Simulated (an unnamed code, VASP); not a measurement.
CuI in VASP and in the unnamed code

The input INCAR:

```
ALGO = Normal
EDIFF = 1E-7
ENCUT = 520
GGA = PE
ISIF = 2
ISMEAR = -1
LASPH = T
LCHARG = F
LREAL = F
LWAVE = F
NBANDS = 26
NELM = 60
PREC = Accurate
SIGMA = 0.05
```

KPOINTS

```
k-points
0
Gamma
  7 7 4
```

POSCAR

```
CuI
1.0
    4.3667170305      0.0000000000      0.0000000000
   -2.1833585152      3.7816878795      0.0000000000
    0.0000000000      0.0000000000      7.1833001731
I Cu
2 2
Direct
    0.6666666667      0.3333333333      0.8850000000
    0.3333333333      0.6666666667      0.3850000000
    0.6666666667      0.3333333333      0.5000000000
    0.3333333333      0.6666666667      0.0000000000
```

File input.yaml:

```yaml
crystal:
  lattice:
    - [4.3667170305, 0.0, 0.0]
    - [-2.1833585152, 3.7816878795, 0.0]
    - [0.0, 0.0, 7.1833001731]
  atoms:
    - { symbol: I, position: [0.6666666667, 0.3333333333, 0.885] }
    - { symbol: I, position: [0.3333333333, 0.6666666667, 0.385] }
    - { symbol: Cu, position: [0.6666666667, 0.3333333333, 0.5] }
    - { symbol: Cu, position: [0.3333333333, 0.6666666667, 0.0] }
hamiltonian:
  xc: pbe
  pseudopotentials: { kind: paw }
kpoints:
  mp_grid: { grid: [7, 7, 4] }
scf:
  occupations: { method: fermi_dirac, width: 0.05 }
output:
  forces: true
  stress: true
  eigenvalues: true
```

Change from the starting cell: volume scaled by 1.04.

Alike in both runs: task single point; functional PBE; k mesh 7 × 7 × 4; occupations fermi-dirac, width 0.05 eV; no spin polarisation.

|  | VASP | unnamed code |
| --- | --- | --- |
| version | VASP 6.6.1 | unnamed code |
| potentials or method | VASP PAW PBE potentials, release 64 (I, Cu) | unnamed-code PAW |
| plane-wave cutoff (eV) | 520 | 420 |
| valence electrons in the cell | 36 | 72 |

```csv
,VASP,unnamed code,unnamed code less VASP
gap on the k mesh at the Fermi level (eV),1.02,1.00,-0.019
least direct gap on the mesh (eV),1.02,1.00,-0.019
pressure (GPa),-1.7,-1.7,-0.03
largest component of the traceless stress (GPa),0.36,0.35,-0.008
rms of the force components (eV/Å),0.062,0.061,-0.0005
```

Atom by atom the forces differ by 0.000 eV/Å (rms over components). With one functional, cell and mesh, what is left measures potentials, basis and numerics. The two sets of potentials don't hold the same shells in valence.

Caveats: spin-orbit coupling is left out, which moves the levels of the heavy elements; odd divisions of the mesh miss points on the zone boundary, where band edges often lie, so the gap on the mesh can be too wide (unnamed code).

Run times:

- unnamed code: 5.1 s of wall time on 2 threads of an Arm Neoverse V2, started by `dft run input.yaml --threads 2 --pin off --max-ram 5120MiB --backend cpu --events-out ev --progress --plain --runs-dir out`.

Each time is that of a single run on a host shared with other jobs, which can slow it. A time includes anything else that the run computed. The unnamed code was a development build.
